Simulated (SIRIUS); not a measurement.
# TiSi (Amm2) in SIRIUS: a series of runs, part 2 of 2

SIRIUS 7.10.0.

**5. Single point, PBE**

sirius.json

```json
{
  "control": {
    "processing_unit": "cpu",
    "verbosity": 2,
    "num_bands_to_print": 15,
    "print_forces": true,
    "print_stress": true
  },
  "parameters": {
    "electronic_structure_method": "pseudopotential",
    "xc_functionals": ["XC_GGA_X_PBE", "XC_GGA_C_PBE"],
    "gk_cutoff": 7.8,
    "pw_cutoff": 22.1,
    "ngridk": [7, 10, 10],
    "shiftk": [0, 0, 0],
    "smearing": "fermi_dirac",
    "smearing_width": 0.0018374661,
    "num_bands": 15,
    "num_mag_dims": 0,
    "num_dft_iter": 100,
    "energy_tol": 1e-08,
    "density_tol": 1e-06
  },
  "iterative_solver": {
    "type": "davidson",
    "min_tolerance": 1e-09,
    "tolerance_scale": [0.1, 0.25]
  },
  "mixer": {
    "type": "anderson",
    "beta": 0.7,
    "max_history": 8
  },
  "settings": {
    "tol_ne": 1e-10
  },
  "unit_cell": {
    "lattice_vectors": [
      [1.0, 0.0, 0.0],
      [0.0, 0.475578113841, 0.563177078713],
      [0.0, -0.475578113841, 0.563177078713]
    ],
    "lattice_vectors_scale": 7.1789731714,
    "atom_coordinate_units": "lattice",
    "atom_types": ["Ti", "Si"],
    "atom_files": {
      "Si": "Si.json",
      "Ti": "Ti.json"
    },
    "atoms": {
      "Ti": [
        [0.0, 0.044836, 0.044836]
      ],
      "Si": [
        [0.5, 0.556664, 0.556664]
      ]
    }
  }
}
```

Potentials or basis: SSSP 1.3.0 PBE efficiency.

Launch:

```bash
upf_to_json Si.pbe-n-rrkjus_psl.1.0.0.UPF
upf_to_json ti_pbe_v1.4.uspp.F.UPF
OMP_NUM_THREADS=1 sirius.scf --input=sirius.json --output=out.json --task=0
```

Output:

```text
[info] SIRIUS version : 7.10.0
[info] number of MPI ranks           : 1
[info] MPI grid                      : 1 1
[info] maximum number of OMP threads : 1
[fft] FFT context for density and potential
[fft] =====================================
[fft]   comm size                             : 1
[fft]   plane wave cutoff                     : 22.1
[fft]   grid size                             : 54 40 40   total : 86400
[fft]   grid limits                           : -26 27   -19 20   -19 20
[fft]   number of G-vectors within the cutoff : 18042
[fft]   local number of G-vectors             : 18042
[fft]   number of G-shells                    : 4916
[fft] FFT context for coarse grid
[fft] =====================================
[fft]   comm size                             : 1
[fft]   plane wave cutoff                     : 15.6
[fft]   grid size                             : 40 30 30   total : 36000
[fft]   grid limits                           : -19 20   -14 15   -14 15
[fft]   number of G-vectors within the cutoff : 6330
[fft]   local number of G-vectors             : 6330
[fft]   number of G-shells                    : 1788
[unit cell] lattice vectors
[unit cell]   a1 :       7.1789731714      0.0000000000      0.0000000000
[unit cell]   a2 :       0.0000000000      3.4141625202      4.0430331388
[unit cell]   a3 :       0.0000000000     -3.4141625202      4.0430331388
[unit cell] reciprocal lattice vectors
[unit cell]   b1 :       0.8752206140      0.0000000000     -0.0000000000
[unit cell]   b2 :      -0.0000000000      0.9201649409      0.7770385613
[unit cell]   b3 :       0.0000000000     -0.9201649409      0.7770385613
[unit cell] unit cell volume :       198.19094914 [a.u.^3]
[unit cell] 1/sqrt(omega)    :         0.07103266
[unit cell] MT volume        :         0.00000000 ( 0.00%)
[unit cell] IT volume        :       198.19094914 (100.00%)
[unit cell] number of atom types : 2
[unit cell] type id : 0 symbol : Ti mt_radius : 203.514378 num_atoms : 1
[unit cell] type id : 1 symbol : Si mt_radius : 100.578918 num_atoms : 1
[unit cell] total number of atoms : 2
[unit cell] number of symmetry classes : 2
[unit cell] number of PAW atoms : 0
[unit cell] atom id  type id  class id             position                      vector_field
[unit cell] ------------------------------------------------------------------------------------------
[unit cell]      0        0        0      0.00000   0.04484   0.04484      0.00000   0.00000   0.00000
[unit cell]      1        1        1      0.50000   0.55666   0.55666      0.00000   0.00000   0.00000
[unit cell] atom id         position (Cartesian, a.u.)
[unit cell] ---------------------------------------------
[unit cell]      0       0.000000    0.000000    0.362547
[unit cell]      1       3.589487   -0.000000    4.501222
[unit cell] class id : 0 atom id : 0
[unit cell] class id : 1 atom id : 1
[unit cell] minimum bond length:     4.954802
[unit cell] total number of pseudo wave-functions: 14
[sym] space group number   : 38
[sym] international symbol : Amm2
[sym] Hall symbol          : A 2 -2
[sym] space group transformation matrix :
[sym]   1.0000  0.0000  0.0000
[sym]   0.0000  0.5000 -0.5000
[sym]   0.0000  0.5000  0.5000
[sym] space group origin shift :
[... 300 lines left out ...]
[diagonalize] ik:  121   -1.590260   -0.729275   -0.726329   -0.723573    0.280975    0.338102    0.411999    0.446308    0.476455    0.516133    0.535740    0.638810    0.663649    0.715605    0.775138
[diagonalize] ik:  122   -1.590239   -0.729202   -0.726271   -0.723988    0.302242    0.321485    0.384766    0.432539    0.512963    0.518819    0.576690    0.638948    0.669922    0.707685    0.712876
[diagonalize] ik:  123   -1.590222   -0.729143   -0.726224   -0.724319    0.310948    0.335774    0.370371    0.385845    0.548692    0.566641    0.611082    0.639035    0.645366    0.651668    0.721059
[find] Charges and magnetic moments
[find] --------------------------------------------------------------------------------
[find] total charge          : 16.000000
[find] Energy
[find] --------------------------------------------------------------------------------
[find] valence_eval_sum               :      -4.76646316
[find] <rho|V^{XC}>                   :     -11.57280220
[find] <rho|E^{XC}>                   :     -12.18221979
[find] <mag|B^{XC}>                   :       0.00000000
[find] <rho|V^{H}>                    :      30.00848826
[find] one-electron contribution      :     -23.20214922 (Ha),     -46.40429843 (Ry)
[find] hartree contribution           :      15.00424413
[find] xc contribution                :     -12.18221979
[find] ewald contribution             :     -44.99427910
[find] PAW contribution               :       0.00000000
[find] smearing (-TS)                 :      -0.00031669
[find] SCF correction                 :      -0.00000149
[find] Total energy                   :     -65.37440547 (Ha),    -130.74881094 (Ry)
[find] Free energy (E-TS)             :     -65.37472216 (Ha),    -130.74944433 (Ry)
[find] band gap (eV)                  :       0.00000000
[find] Efermi                         :       0.48694166
[find] iteration : 11, RMS : 4.687743664441e-08, energy difference : -1.829647544582e-10
[find] Hartree energy of density residual : 4.848123227056e-13
[find] bands are converged : true
[find] iterative solver converged : true
[find] converged after 12 SCF iterations!
[find] Charges and magnetic moments
[find] --------------------------------------------------------------------------------
[find] total charge          : 16.000000
[find] Energy
[find] --------------------------------------------------------------------------------
[find] valence_eval_sum               :      -4.76646316
[find] <rho|V^{XC}>                   :     -11.57280220
[find] <rho|E^{XC}>                   :     -12.18221979
[find] <mag|B^{XC}>                   :       0.00000000
[find] <rho|V^{H}>                    :      30.00848826
[find] one-electron contribution      :     -23.20214922 (Ha),     -46.40429843 (Ry)
[find] hartree contribution           :      15.00424413
[find] xc contribution                :     -12.18221979
[find] ewald contribution             :     -44.99427910
[find] PAW contribution               :       0.00000000
[find] smearing (-TS)                 :      -0.00031669
[find] SCF correction                 :      -0.00000149
[find] Total energy                   :     -65.37440547 (Ha),    -130.74881094 (Ry)
[find] Free energy (E-TS)             :     -65.37472216 (Ha),    -130.74944433 (Ry)
[find] band gap (eV)                  :       0.00000000
[find] Efermi                         :       0.48694166
[ground_state] === stress tensor components [kbar] ===
[ground_state] === stress_kin ===
[ground_state] -13925.269052    0.000000    0.000000
[ground_state]     0.000000-14155.079554    0.000000
[ground_state]     0.000000    0.000000-14275.279312
[ground_state] === stress_har ===
[ground_state] -2810.043605    0.000000    0.000000
[ground_state]     0.000000-9471.829695    0.000000
[ground_state]     0.000000    0.000000-9991.598168
[ground_state] === stress_ewald ===
[ground_state] 27315.335119    0.000000    0.000000
[ground_state]     0.00000019807.296609   -0.000000
[ground_state]     0.000000   -0.00000019670.389174
[ground_state] === stress_vloc ===
[ground_state] -9557.157386    0.000000    0.000000
[ground_state]     0.000000 4809.109784   -0.000000
[ground_state]     0.000000   -0.000000 5510.895377
[ground_state] === stress_xc ===
[ground_state]  -671.874959    0.000000    0.000000
[ground_state]     0.000000 -675.158405    0.000000
[ground_state]     0.000000    0.000000 -672.453373
[ground_state] === stress_core ===
[ground_state]  5414.832895    0.000000    0.000000
[ground_state]     0.000000 5410.013910   -0.000000
[ground_state]     0.000000   -0.000000 5399.881667
[ground_state] === stress_nonloc ===
[ground_state] -1488.416877    0.000000    0.000000
[ground_state]     0.000000-1372.017399    0.000000
[ground_state]     0.000000    0.000000-1265.968624
[ground_state] === stress_us ===
[ground_state] -4282.918493    0.000000    0.000000
[ground_state]     0.000000-4354.278079    0.000000
[ground_state]     0.000000    0.000000-4363.978269
[ground_state] === stress_us_nl ===
[ground_state] -5771.335369    0.000000    0.000000
[ground_state]     0.000000-5726.295479    0.000000
[ground_state]     0.000000    0.000000-5629.946893
[ground_state] === stress_total ===
[ground_state]    -5.512357    0.000000    0.000000
[ground_state]     0.000000   -1.942828   -0.000000
[ground_state]     0.000000   -0.000000   11.888472
[ground_state] ==== total Forces in Ha/bohr =====
[ground_state] atom:    0, force:       0.0000000      0.0000000      0.0008719
[ground_state] atom:    1, force:       0.0000000      0.0000000     -0.0008733
[ground_state] ==== ultrasoft contribution from Qij =====
[ground_state] atom:    0, force:       0.0000000      0.0000000     -0.0024394
[ground_state] atom:    1, force:       0.0000000      0.0000000      0.0005211
[ground_state] ==== non-local contribution from Beta-projector =====
[ground_state] atom:    0, force:       0.0000000      0.0000000      0.0023748
[ground_state] atom:    1, force:       0.0000000      0.0000000     -0.0042833
[ground_state] ==== contribution from local potential =====
[ground_state] atom:    0, force:       0.0000000      0.0000000     -0.0310061
[ground_state] atom:    1, force:       0.0000000      0.0000000      0.0341620
[ground_state] ==== contribution from core density =====
[ground_state] atom:    0, force:       0.0000000      0.0000000      0.0002459
[ground_state] atom:    1, force:       0.0000000      0.0000000      0.0004237
[ground_state] ==== Ewald forces from ions =====
[ground_state] atom:    0, force:       0.0000000      0.0000000      0.0316968
[ground_state] atom:    1, force:       0.0000000      0.0000000     -0.0316968
[~DFT_ground_state] local op. applied: 56348
[~DFT_ground_state] evp. work count: 16393.8
[~DFT_ground_state] number of iterative solver steps: 4733
```

Hardware: 1 thread of Arm Neoverse V2, shared host.

What came out:

* Free energy: -1778.9368 eV
* Pressure: -0.1 GPa
* Largest force: 0.045 eV/Å
* Band gap on the k mesh: none (metal or under the smearing width)

Forces on the atoms (eV/Å):
```
Ti   0.000  0.000  0.045
Si   0.000  0.000 -0.045
```

**6. Single point, PBE**

Changes to sirius.json since step 5:

```diff
@@ -11,4 +11,4 @@
     "xc_functionals": ["XC_GGA_X_PBE", "XC_GGA_C_PBE"],
-    "gk_cutoff": 7.8,
-    "pw_cutoff": 22.1,
+    "gk_cutoff": 9.3,
+    "pw_cutoff": 18.6,
     "ngridk": [7, 10, 10],
@@ -34,3 +34,4 @@
   "settings": {
-    "tol_ne": 1e-10
+    "tol_ne": 1e-10,
+    "pseudo_grid_cutoff": 6.5
   },
@@ -38,7 +39,6 @@
     "lattice_vectors": [
-      [1.0, 0.0, 0.0],
-      [0.0, 0.475578113841, 0.563177078713],
-      [0.0, -0.475578113841, 0.563177078713]
+      [7.178973171421, 0.0, 0.0],
+      [0.0, 3.414162520183, 4.04303313884],
+      [0.0, -3.414162520183, 4.04303313884]
     ],
-    "lattice_vectors_scale": 7.1789731714,
     "atom_coordinate_units": "lattice",
```

Potentials or basis: in-house norm-conserving set, PBE (scalar relativistic).

Launch:

```bash
upf_to_json Si.upf
upf_to_json Ti.upf
OMP_NUM_THREADS=1 sirius.scf --input=sirius.json --output=out.json --task=0
```

Hardware: 1 thread of Arm Neoverse V2, shared host.

It converged, with:

| Property | Result |
| --- | --- |
| Free energy | -1734.5213 eV |
| Pressure | -0.2 GPa |
| Largest force | 0.045 eV/Å |
| Band gap on the k mesh | none (metal or under the smearing width) |

Forces in eV/Å, atoms in the order of the input:
```
Ti   0.000  0.000  0.045
Si   0.000  0.000 -0.045
```

Stress tensor (GPa, compression positive):
```
 0.51  0.00  0.00
 0.00  0.20  0.00
 0.00  0.00 -1.17
```

**7. The runs side by side**

```tsv
potentials or basis	cutoff (eV)	radial cutoff for the potentials' integrals	gap on the mesh (eV)	pressure (GPa)	largest force (eV/Å)
GBRV 1.5 PBE (ultrasoft)	557	-	none	-0.2	0.04
PseudoDojo 0.5 PBE stringent (scalar relativistic)	1152	6.5 bohr	none	-0.2	0.04
JTH 2.0 PBE (PAW)	557	-	none	0.3	0.05
SSSP 1.3.0 PBE efficiency	828	-	none	-0.1	0.04
in-house norm-conserving set, PBE (scalar relativistic)	1177	6.5 bohr	none	-0.2	0.04
```

Alike in all rows: task single point; level PBE; no spin polarisation; cell as given; k mesh 7 × 10 × 10; smearing fermi-dirac 0.05 eV.

Total energies depend on the potentials used, so only differences within one code and one set of settings carry meaning.
